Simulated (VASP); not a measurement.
# Ga2AsP (R3m) in VASP: further runs

Runs on Ga2AsP. Level: PBEsol. Tasks: single point.

Everything below comes from runs of VASP 6.6.1. Logs are shortened: lines on timing, memory, paths and dates and some standing lists are left out, and cuts for length are marked.

### 1 The structure

The structure is trigonal, space group R3m (No. 160). Conventional cell: a = 3.930 Å, b = 3.930 Å, c = 19.252 Å, α = 90.00°, β = 90.00°, γ = 120.00°. Around As (site symmetry 3m) lie 4 Ga at 2.42 to 2.45 Å. Ga (site symmetry 3m) is surrounded by 1 P at 2.36 Å and 3 As at 2.42 Å. Ga (site symmetry 3m) has 3 P at 2.39 Å and 1 As at 2.45 Å as nearest neighbours. P (site symmetry 3m) has 4 Ga at 2.36 to 2.39 Å as nearest neighbours.

The cell comes from a database or a generator and needn't be the stable form of this composition.

### 2 Single point, PBEsol

File INCAR:

```
SYSTEM = Ga2AsP
PREC     = Accurate       ! precision mode
ENCUT    = 280            ! plane-wave cutoff, eV
EDIFF    = 1E-6           ! SCF threshold, eV
ISMEAR   = 0              ! smearing method
SIGMA    = 0.05           ! smearing width, eV
LREAL    = .FALSE.        ! projectors in reciprocal space
LASPH    = .TRUE.         ! aspherical terms in the spheres
NELM     = 100            ! most SCF steps
ALGO     = Normal         ! electronic algorithm
ISIF     = 2              ! what is computed and relaxed
LWAVE    = .FALSE.        ! write WAVECAR
LCHARG   = .FALSE.        ! write CHGCAR
GGA      = PS             ! functional
ADDGRID  = .FALSE.
```

File KPOINTS:

```
regular mesh
0
G
  4 4 4
  0 0 0
```

File POSCAR:

```
Ga2AsP
1.0
    1.9651094380      1.1345564630      6.4172648725
   -1.9651094380      1.1345564630      6.4172648725
    0.0000000000     -2.2691129260      6.4172648725
As Ga P
1 2 1
Direct
    0.8878140000      0.8587490000      0.8719230000
    0.5139120000      0.4620610000      0.5269520000
    0.0102050000      0.0016220000      0.0001780000
    0.3712030000      0.3707640000      0.3937200000
```

Potentials or basis: VASP PAW PBE potentials, release 64 (As, Ga_d, P).

Command:

```sh
$ cat potpaw_PBE.64/As/POTCAR potpaw_PBE.64/Ga_d/POTCAR potpaw_PBE.64/P/POTCAR > POTCAR
$ mpirun -np 1 vasp_std > vasp.out
```

OUTCAR:

```text
SYSTEM = Ga2AsP
   PREC = Accurate
   ENCUT = 280
   EDIFF = 1E-6
   ISMEAR = 0
   LREAL = .FALSE.
   LASPH = .TRUE.
   NELM = 100
   ISIF = 2
   GGA = PS

 Found     36 irreducible k-points:

 Following reciprocal coordinates:
            Coordinates               Weight
  0.000000  0.000000  0.000000      1.000000
  0.250000  0.000000 -0.000000      2.000000
  0.000000  0.250000 -0.000000      2.000000
 -0.000000 -0.000000  0.250000      2.000000
  0.500000  0.000000 -0.000000      1.000000
  0.000000  0.500000 -0.000000      1.000000
   k-points           NKPTS =     36   k-points in BZ     NKDIM =     36   number of bands    NBANDS=     22
   number of dos      NEDOS =    301   number of ions     NIONS =      4
   total plane-waves  NPLWV =  64000
   dimension x,y,z NGX =    40 NGY =   40 NGZ =   40
   dimension x,y,z NGXF=    80 NGYF=   80 NGZF=   80
   ions per type =               1   2   1
   NGX,Y,Z   is equivalent  to a cutoff of   9.77,  9.77,  9.77 a.u.
   NGXF,Y,Z  is equivalent  to a cutoff of  19.54, 19.54, 19.54 a.u.
 SYSTEM =  Ga2AsP
   PREC   = accura    normal or accurate (medium, high low for compatibility)
   ISTART =      0    job   : 0-new  1-cont  2-samecut
   ICHARG =      2    charge: 1-file 2-atom 10-const
   ISPIN  =      1    spin polarized calculation?
   LNONCOLLINEAR =      F non collinear calculations
   LSORBIT =      F    spin-orbit coupling
   LASPH  =      T    aspherical Exc in radial PAW
   ENCUT  =  280.0 eV  20.58 Ry    4.54 a.u.   9.29  9.29  9.29*2*pi/ulx,y,z
   NELM   =    100;   NELMIN=  2; NELMDL= -5     # of ELM steps
   EDIFF  = 0.1E-05   stopping-criterion for ELM
   LREAL  =      F    real-space projection
   EDIFFG = 0.1E-04   stopping-criterion for IOM
   NSW    =      0    number of steps for IOM
   IBRION =     -1    ionic relax: 0-MD 1-quasi-New 2-CG
   NFREE  =      0    steps in history (QN), initial steepest desc. (CG)
   ISIF   =      2    stress and relaxation
   ISYM   =      2    0-nonsym 1-usesym 2-fastsym
   POTIM  = 0.5000    time-step for ionic-motion
   TEBEG  =    0.0;   TEEND  =   0.0 temperature during run
   PSTRESS=    0.0 pullay stress
   NELECT =      36.0000    total number of electrons
   NUPDOWN=      -1.0000    fix difference up-down
   EMIN   =  10.00;   EMAX   =-10.00  energy-range for DOS
   EFERMI =   0.00;   METHOD = LEGACY
   ISMEAR =     0;   SIGMA  =   0.05  broadening in eV -4-tet -1-fermi 0-gaus
   EFERMI_NEDOS =   21; number of points for ismear=-14 and -15
   IALGO  =     38    algorithm
   IMIX   =      4    mixing-type and parameters
     AMIX     =   0.40;   BMIX     =  1.00
     AMIX_MAG =   1.60;   BMIX_MAG =  1.00
  volume/ion in A,a.u.               =      21.46       144.83
  Fermi-wavevector in a.u.,A,eV,Ry     =   1.225381  2.315633 20.429929  1.501557
  Thomas-Fermi vector in A             =   2.360421
   LORBIT       =      0    0 simple, 1 ext, 2 COOP (PROOUT), +10 PAW based schemes
   GGA     = PS    functional components
   LHFCALC =     F    Hartree Fock is set to
   AEXX    =    0.0000 exact exchange contribution
   IVDW    =     0    specifies the selected vdW correction
   LEPSILON=     F    determine dielectric tensor
   LRPA    =     F    only Hartree local field effects (RPA)
 non-spin polarized calculation
 Gauss-broadening in eV      SIGMA  =   0.05
  energy-cutoff  :      280.00
  volume of cell :       85.84
 maximum number of plane-waves:       930
 NGX is ok and might be reduce to    40
   NGX = 19   NGY = 19   NGZ = 19

 number of electron      35.9999982 magnetization

 Free energy of the ion-electron system (eV)
  ---------------------------------------------------
  ext. energy  EPLUGINS =         0.00000000
  ---------------------------------------------------
  free energy    TOTEN  =       -18.65985386 eV

  energy without entropy =      -18.65985386  energy(sigma->0) =      -18.65985386

 E-fermi :   4.5463     XC(G=0):  -9.8709

 val. band max:        4.2859726316   @ k =   0.0000   0.0000   0.0000
 cond. band min:       5.2173373266   @ k =   0.0000   0.0000   0.0000
 fundamental gap:      0.9313646949
 Fermi energy:         4.5463206807

 k-point     1 :       0.0000    0.0000    0.0000
  band No.  band energies     occupation
      1     -10.6538      2.00000
      2     -10.5814      2.00000
      3     -10.5607      2.00000
      4     -10.5126      2.00000
      5     -10.4979      2.00000
      6     -10.4887      2.00000
[... 14 lines left out ...]
     21       7.8060      0.00000
     22       7.8656      0.00000

 k-point     2 :       0.2500    0.0000   -0.0000
  band No.  band energies     occupation
      1     -10.6646      2.00000
      2     -10.5905      2.00000
      3     -10.5509      2.00000
      4     -10.5140      2.00000
      5     -10.4928      2.00000
      6     -10.4850      2.00000
[... 14 lines left out ...]
     21       7.6965      0.00000
     22       9.4069      0.00000

 k-point     3 :       0.0000    0.2500   -0.0000
  band No.  band energies     occupation
      1     -10.6657      2.00000
      2     -10.5934      2.00000
      3     -10.5414      2.00000
      4     -10.5137      2.00000
      5     -10.4947      2.00000
      6     -10.4853      2.00000
[... 14 lines left out ...]
     21       7.6582      0.00000
     22       9.4646      0.00000

 k-point     4 :      -0.0000   -0.0000    0.2500
  band No.  band energies     occupation
      1     -10.6678      2.00000
      2     -10.5844      2.00000
      3     -10.5613      2.00000
      4     -10.5150      2.00000
      5     -10.4959      2.00000
      6     -10.4796      2.00000
[... 14 lines left out ...]
     21       7.6986      0.00000
     22       9.5320      0.00000

 k-point     5 :       0.5000    0.0000   -0.0000
  band No.  band energies     occupation
      1     -10.6842      2.00000
      2     -10.6045      2.00000
      3     -10.5343      2.00000
      4     -10.5135      2.00000
      5     -10.4969      2.00000
      6     -10.4770      2.00000
[... 14 lines left out ...]
     21       8.6628      0.00000
     22       9.2052      0.00000

 k-point     6 :       0.0000    0.5000   -0.0000
  band No.  band energies     occupation
      1     -10.6865      2.00000
      2     -10.6036      2.00000
      3     -10.5230      2.00000
      4     -10.5136      2.00000
      5     -10.5001      2.00000
      6     -10.4777      2.00000
[... 14 lines left out ...]
     21       8.7347      0.00000
     22       8.9774      0.00000

 [... further k-points ...]

------------------------ aborting loop because EDIFF is reached ----------------------------------------

  FORCE on cell =-STRESS in cart. coord.  units (eV):
  Direction    XX          YY          ZZ          XY          YZ          ZX
  --------------------------------------------------------------------------------------
  -------------------------------------------------------------------------------------
  Total        0.9159346      0.0032831     -1.2551791     -0.5035124     -0.1991869      0.3716215
  in kB       17.0946794      0.0612740    -23.4262196     -9.3973775     -3.7175531      6.9358124
  external PRESSURE =      -2.0900888 kB  Pullay stress =       0.0000000 kB

 VOLUME and BASIS-vectors are now :
 -----------------------------------------------------------------------------
  energy-cutoff  :      280.00
  volume of cell :       85.84
      direct lattice vectors                 reciprocal lattice vectors
     1.965109438  1.134556463  6.417264872     0.254438756  0.146900284  0.051943209
    -1.965109438  1.134556463  6.417264872    -0.254438756  0.146900284  0.051943209
     0.000000000 -2.269112926  6.417264872     0.000000000 -0.293800568  0.051943209

 POSITION                                       TOTAL-FORCE (eV/Angst)
 -----------------------------------------------------------------------------------
      0.05712      0.00308     16.80352         0.579650     -0.953064      1.085952
      0.10189     -0.08842      9.64467        -0.647435      0.944190     -0.593040
      0.01687      0.01301      0.07704        -0.107075     -0.546016     -0.150083
      0.00086     -0.05159      7.28800         0.174860      0.554890     -0.342829
 -----------------------------------------------------------------------------------
    total drift:                               -0.000216     -0.000190      0.001245

  FREE ENERGIE OF THE ION-ELECTRON SYSTEM (eV)
  ---------------------------------------------------
  free  energy   TOTEN  =       -18.6598538561 eV

  energy  without entropy=      -18.6598538561  energy(sigma->0) =      -18.65985386
```

Run time: 2.7 min. Hardware: 1 thread of AMD EPYC, shared host; peak memory 0.2 GiB.

The run converged, but a check on its numbers failed (symmetry, net force, bounds or a known fault of this set-up), so they aren't taken as properties of the crystal.

Caveat: the k mesh is coarse (spacing up to 0.47 Å⁻¹), so the values aren't converged; the cutoff lies under the usual one of these potentials, so the numbers hold a large basis-set error; the PAW data sets were made with another functional, which shifts forces and pressure a little.

### 3 Single point, PBEsol

INCAR: that of step 2 with these lines changed.

```diff
@@ -2,3 +2,3 @@
 PREC     = Accurate       ! precision mode
-ENCUT    = 280            ! plane-wave cutoff, eV
+ENCUT    = 520            ! plane-wave cutoff, eV
 EDIFF    = 1E-6           ! SCF threshold, eV
```

File KPOINTS:

```
regular mesh
0
G
  3 3 3
  0 0 0
```

File POSCAR:

```
Ga2AsP
1.0
    1.9651094380      1.1345564630      6.4172648725
   -1.9651094380      1.1345564630      6.4172648725
    0.0000000000     -2.2691129260      6.4172648725
As Ga P
1 2 1
Direct
    0.8750665300      0.8750665300      0.8750665300
    0.4975089600      0.4975089600      0.4975089600
    0.0024443000      0.0024443000      0.0024443000
    0.3749802200      0.3749802200      0.3749802200
```

Potentials or basis: VASP PAW PBE potentials, release 64 (As, Ga_d, P).

Command:

```sh
$ cat potpaw_PBE.64/As/POTCAR potpaw_PBE.64/Ga_d/POTCAR potpaw_PBE.64/P/POTCAR > POTCAR
$ mpirun -np 1 vasp_std > vasp.out
```

OUTCAR:

```text
SYSTEM = Ga2AsP
   PREC = Accurate
   ENCUT = 520
   EDIFF = 1E-6
   ISMEAR = 0
   LREAL = .FALSE.
   LASPH = .TRUE.
   NELM = 100
   ISIF = 2
   GGA = PS

 Found      6 irreducible k-points:

 Following reciprocal coordinates:
            Coordinates               Weight
  0.000000  0.000000  0.000000      1.000000
  0.333333  0.000000  0.000000      6.000000
  0.333333  0.333333  0.000000      6.000000
 -0.333333  0.333333  0.000000      6.000000
  0.333333  0.333333  0.333333      2.000000
 -0.333333  0.333333  0.333333      6.000000
   k-points           NKPTS =      6   k-points in BZ     NKDIM =      6   number of bands    NBANDS=     22
   number of dos      NEDOS =    301   number of ions     NIONS =      4
   total plane-waves  NPLWV = 157464
   dimension x,y,z NGX =    54 NGY =   54 NGZ =   54
   dimension x,y,z NGXF=   108 NGYF=  108 NGZF=  108
   ions per type =               1   2   1
   NGX,Y,Z   is equivalent  to a cutoff of  13.19, 13.19, 13.19 a.u.
   NGXF,Y,Z  is equivalent  to a cutoff of  26.38, 26.38, 26.38 a.u.
 SYSTEM =  Ga2AsP
   PREC   = accura    normal or accurate (medium, high low for compatibility)
   ISTART =      0    job   : 0-new  1-cont  2-samecut
[... 56 lines left out ...]

 E-fermi :   4.5752     XC(G=0):  -9.8529

 val. band max:        4.2949468011   @ k =   0.0000   0.0000   0.0000
 cond. band min:       5.2013282733   @ k =   0.0000   0.0000   0.0000
 fundamental gap:      0.9063814722
 Fermi energy:         4.5751782375

 k-point     1 :       0.0000    0.0000    0.0000
  band No.  band energies     occupation
      1     -10.6463      2.00000
      2     -10.5754      2.00000
      3     -10.5754      2.00000
      4     -10.5094      2.00000
      5     -10.5094      2.00000
      6     -10.4901      2.00000
[... 139 lines left out ...]
     21       6.9995      0.00000
     22       8.9148      0.00000

------------------------ aborting loop because EDIFF is reached ----------------------------------------

  FORCE on cell =-STRESS in cart. coord.  units (eV):
  Direction    XX          YY          ZZ          XY          YZ          ZX
  --------------------------------------------------------------------------------------
  -------------------------------------------------------------------------------------
  Total        0.7576839      0.7576839     -0.9873563      0.0000000      0.0000000     -0.0000000
  in kB       14.1411442     14.1411442    -18.4276694      0.0000000      0.0000000     -0.0000000
  external PRESSURE =       3.2848730 kB  Pullay stress =       0.0000000 kB

 VOLUME and BASIS-vectors are now :
 -----------------------------------------------------------------------------
  energy-cutoff  :      520.00
  volume of cell :       85.84
      direct lattice vectors                 reciprocal lattice vectors
     1.965109438  1.134556463  6.417264872     0.254438756  0.146900284  0.051943209
    -1.965109438  1.134556463  6.417264872    -0.254438756  0.146900284  0.051943209
     0.000000000 -2.269112926  6.417264872     0.000000000 -0.293800568  0.051943209

 POSITION                                       TOTAL-FORCE (eV/Angst)
 -----------------------------------------------------------------------------------
      0.00000      0.00000     16.84660         0.000000      0.000000      0.070166
      0.00000      0.00000      9.57794         0.000000      0.000000     -0.072281
      0.00000      0.00000      0.04706         0.000000     -0.000000     -0.037015
      0.00000      0.00000      7.21904         0.000000     -0.000000      0.039130
 -----------------------------------------------------------------------------------
    total drift:                                0.000000     -0.000000      0.000132

  FREE ENERGIE OF THE ION-ELECTRON SYSTEM (eV)
  ---------------------------------------------------
  free  energy   TOTEN  =       -18.3956360275 eV

  energy  without entropy=      -18.3956360275  energy(sigma->0) =      -18.39563603
```

stdout:

```text
POSCAR found type information on POSCAR AsGaP
 POSCAR found :  3 types and       4 ions
 scaLAPACK will be used
 -----------------------------------------------------------------------------
|                                                                             |
|                                                                             |
|     You enforced a specific xc type in the INCAR file but a different       |
|     I HOPE YOU KNOW WHAT YOU ARE DOING!                                     |
|                                                                             |
 -----------------------------------------------------------------------------

 LDA part: xc-table for (Slater+PW92), standard interpolation
 POSCAR, INCAR and KPOINTS ok, starting setup
 FFT: planning ... GRIDC
 FFT: planning ... GRID_SOFT
 FFT: planning ... GRID
 WAVECAR not read
 entering main loop
```

It took 1.9 min on 1 thread of AMD EPYC, shared host; peak memory 0.33 GiB.

The run converged, but some of its settings lie outside the range that counts as converged, so its numbers aren't taken as properties of the crystal.

Results:

```yaml
Free_energy: -18.3956 eV
Pressure: 0.3 GPa
Largest_force: 0.072 eV/Å
Band_gap_on_the_k_mesh: 0.91 eV, direct
```

Caveat: the k mesh is coarse (spacing up to 0.62 Å⁻¹), so the values aren't converged; the PAW data sets were made with another functional, which shifts forces and pressure a little; an odd mesh through Γ misses points on the zone boundary, where band edges often lie.

### 4 Single point, PBEsol

File INCAR:

```
PREC = Accurate ; ENCUT = 900
EDIFF = 1E-8 ; ISMEAR = 0
SIGMA = 0.05 ; LREAL = False
LASPH = True ; NELM = 100
ALGO = Normal ; ISIF = 2
LWAVE = False ; LCHARG = False
GGA = PS ; ADDGRID = False
```

File KPOINTS:

```
regular mesh
0
Gamma
  14 14 14
```

POSCAR is that of step 3.

Potentials or basis: VASP PAW PBE potentials, release 64 (As, Ga_d, P).

Command:

```sh
$ cat potpaw_PBE.64/As/POTCAR potpaw_PBE.64/Ga_d/POTCAR potpaw_PBE.64/P/POTCAR > POTCAR
$ mpirun -np 1 vasp_std > vasp.out
```

OUTCAR:

```text
PREC = Accurate
   ENCUT = 900
   EDIFF = 1E-8
   ISMEAR = 0
   LREAL = False
   LASPH = True
   NELM = 100
   ISIF = 2
   GGA = PS

 ion  position               nearest neighbor table
   1  0.875  0.875  0.875-   2 2.42   2 2.42   2 2.42   3 2.45
   2  0.498  0.498  0.498-   4 2.36   1 2.42   1 2.42   1 2.42
   3  0.002  0.002  0.002-   4 2.39   4 2.39   4 2.39   1 2.45
   4  0.375  0.375  0.375-   2 2.36   3 2.39   3 2.39   3 2.39

  LATTYP: Found a trigonal (rhomboedric) cell.
[... 800 lines left out ...]
  FORCE on cell =-STRESS in cart. coord.  units (eV):
  Direction    XX          YY          ZZ          XY          YZ          ZX
  --------------------------------------------------------------------------------------
  -------------------------------------------------------------------------------------
  Total       -0.1887855     -0.1887855     -0.1456605      0.0000000      0.0000000      0.0000000
  in kB       -3.5234262     -3.5234262     -2.7185555      0.0000000      0.0000000      0.0000000
  external PRESSURE =      -3.2551360 kB  Pullay stress =       0.0000000 kB

 VOLUME and BASIS-vectors are now :
 -----------------------------------------------------------------------------
  energy-cutoff  :      900.00
  volume of cell :       85.84
      direct lattice vectors                 reciprocal lattice vectors
     1.965109438  1.134556463  6.417264872     0.254438756  0.146900284  0.051943209
    -1.965109438  1.134556463  6.417264872    -0.254438756  0.146900284  0.051943209
     0.000000000 -2.269112926  6.417264872     0.000000000 -0.293800568  0.051943209

 POSITION                                       TOTAL-FORCE (eV/Angst)
 -----------------------------------------------------------------------------------
      0.00000      0.00000     16.84660         0.000000      0.000000      0.024869
      0.00000      0.00000      9.57794         0.000000      0.000000     -0.030801
      0.00000      0.00000      0.04706         0.000000     -0.000000      0.024343
      0.00000      0.00000      7.21904         0.000000      0.000000     -0.018411
 -----------------------------------------------------------------------------------
    total drift:                               -0.000000     -0.000000     -0.000024

  FREE ENERGIE OF THE ION-ELECTRON SYSTEM (eV)
  ---------------------------------------------------
  free  energy   TOTEN  =       -18.9759754230 eV

  energy  without entropy=      -18.9759754230  energy(sigma->0) =      -18.97597542
```

Run time: 38 min. Hardware: 1 thread of Intel Xeon 6975P-C (Granite Rapids), shared host; peak memory 1.6 GiB.

What came out:

- Free energy: -18.9760 eV
- Pressure: -0.3 GPa
- Largest force: 0.031 eV/Å
- Band gap on the k mesh: 0.93 eV, direct

Forces in eV/Å, atoms in the order of the input:
```
As   0.000  0.000  0.025
Ga   0.000  0.000 -0.031
Ga   0.000  0.000  0.024
P    0.000  0.000 -0.018
```

Levels at points of the mesh, in eV from the valence-band top:
| k point | band 16 | band 17 | band 18 | band 19 | band 20 | band 21 |
| --- | --- | --- | --- | --- | --- | --- |
| (0.00, 0.00, 0.00) | -0.10 | 0.00 | 0.00 | 0.93 | 1.19 | 3.62 |
| (0.50, 0.00, 0.00) | -3.29 | -2.36 | -1.91 | 1.93 | 2.38 | 4.64 |
| (0.50, 0.50, 0.00) | -2.79 | -1.22 | -1.18 | 1.11 | 1.34 | 1.60 |
| (0.50, 0.50, 0.50) | -1.06 | -0.46 | -0.46 | 1.40 | 1.86 | 4.29 |

Caveat: the PAW data sets were made with another functional, which shifts forces and pressure a little.

### 5 The reference run

An earlier run on the cell as given: functional PBE; potentials or basis VASP PAW PBE potentials, release 64 (As, Ga_d, P); cutoff 520 eV; k mesh 8 × 8 × 8; occupations fermi-dirac, width 0.05 eV; no spin polarisation.

* Pressure: 2.7 GPa
* Largest force: 0.054 eV/Å
* Band gap on the k mesh: 0.99 eV, direct
